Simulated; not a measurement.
# Perturbing Hg3Te2Br2

Base: an entry of the Crystallography Open Database (COD), its atoms then relaxed with PBE in this cell.

Space group I2_13 (No. 199); a = 9.5400 Å.

```
site  Wyckoff  site symmetry       x       y       z
  Hg      12b            2..  0.3131  0.0000  0.2500
  Te       8a            .3.  0.2815  0.2815  0.2815
  Br       8a            .3.  0.0180  0.0180  0.0180
```

One atom of each set is listed; the run and its k-mesh use a cell of 14 atoms with edges of 8.26, 8.26, 8.26 Å.

Method: Kohn–Sham DFT, PBE, plane waves and PAW, scalar-relativistic, 420 eV cutoff, Γ-centred 4×4×4 k-points, Fermi–Dirac smearing 0.02 eV.

(1) Variant: all 4 Te of one site replaced by Se, ions relaxed, the cell held. What happens to the gradients (10²¹ V/m²)?

Answers

(1) 

| site | atoms alike | V_zz base | η base | V_zz variant | η variant |
| --- | --- | --- | --- | --- | --- |
| Hg | 6 | -40.3 | 0.31 | -41.0 | 0.11 |
| Te | 4 | -10.74 | 0.00 | Se -9.18 | 0.00 |
| Br | 4 | -9.45 | 0.00 | -13.60 | 0.00 |

The largest change of V_zz among the elements kept is on Br, from -9.45 to -13.60. The whole tensor moves most on Hg, by 6.31 along its most changed direction. In per cent, |V_zz| changes by +2 on Hg, +44 on Br (all sites that start above 0.5). Where |V_zz| stays above 0.1, η moves most on Hg, from 0.31 to 0.11.

The Se atoms stand 4.49 Å apart, so this is an ordered compound, not a dilute alloy. The relaxation keeps the symmetry of the start, which can hold atoms on axes and η at zero.

Spin–orbit coupling is left out, which by the program's warning shifts gradients at and beside heavy atoms such as Hg by some per cent, and by up to a factor of two.

Of two timed runs behind this (inputs of 14 atoms), the shorter needed 3 min of wall time and the longer 3.1 min, on one thread of Arm Neoverse V1. Launch command: `dft run input.yaml --threads 1 --pin off --max-ram 3072MiB --backend cpu --events-out ev --progress --plain --runs-dir out`. The hosts were shared with other jobs. The program was a development build.
